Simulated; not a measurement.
## Structures of Sb$_{2}$Ru: which is lowest?

Plane-wave DFT with scalar-relativistic PAW potentials, cutoff 420 eV, Γ-centred meshes chosen by cell and gap, Gaussian smearing with energies taken to zero width. Every cell was relaxed (cell and atoms) in a run of its own, within the symmetry of its start. Functional: PBEsol.

Relaxed structures (starts from databases or built by putting these elements on another compound's sites):
A. Pnnm, 6 atoms in the computed cell, a = 5.957 Å, b = 6.664 Å, c = 3.176 Å; sites (symmetry × multiplicity) Sb ..m × 4, Ru ..2/m × 2; start: database
B. I4/mmm, 3 atoms in the computed cell, a = 3.148 Å, c = 12.534 Å; sites (symmetry × multiplicity) Sb 4mm × 4, Ru 4/mmm × 2; start: built

Rank them by energy. Could pressure change the order?

| structure | group | E − E(lowest) (meV/atom) | V (Å³/atom) | gap on mesh (eV) |
| --- | --- | --- | --- | --- |
| A | Pnnm | 0.0 | 21.01 | 0.00 |
| B | I4/mmm | 218 | 20.70 | 0.00 |

A is lowest, 218 meV/atom under B. The two lowest differ in volume by under 3 %, too little for a first-order estimate of what pressure does to that pair (other pairs aren't weighed here); with rigid cells even 3 % in favour of the higher one would need about 56 GPa. Other structures may lie lower than all of these, and vibrations aren't counted.

Spin-orbit coupling is left out, which matters for the bands of heavy elements.

Run times: of two timed runs behind this (PBEsol cell relaxation; inputs of 3 to 6 atoms), the shorter took 1.9 min of wall time and the longer 4.4 min, on one thread of Arm Neoverse V2 or Intel Xeon Platinum 8259CL (Skylake/Cascade Lake). Launch command: `dft run input.yaml --threads 1 --pin off --max-ram 2560MiB --backend cpu --events-out ev --progress --plain --runs-dir out`. The hosts were shared, so the times are rough. The program was a development build.
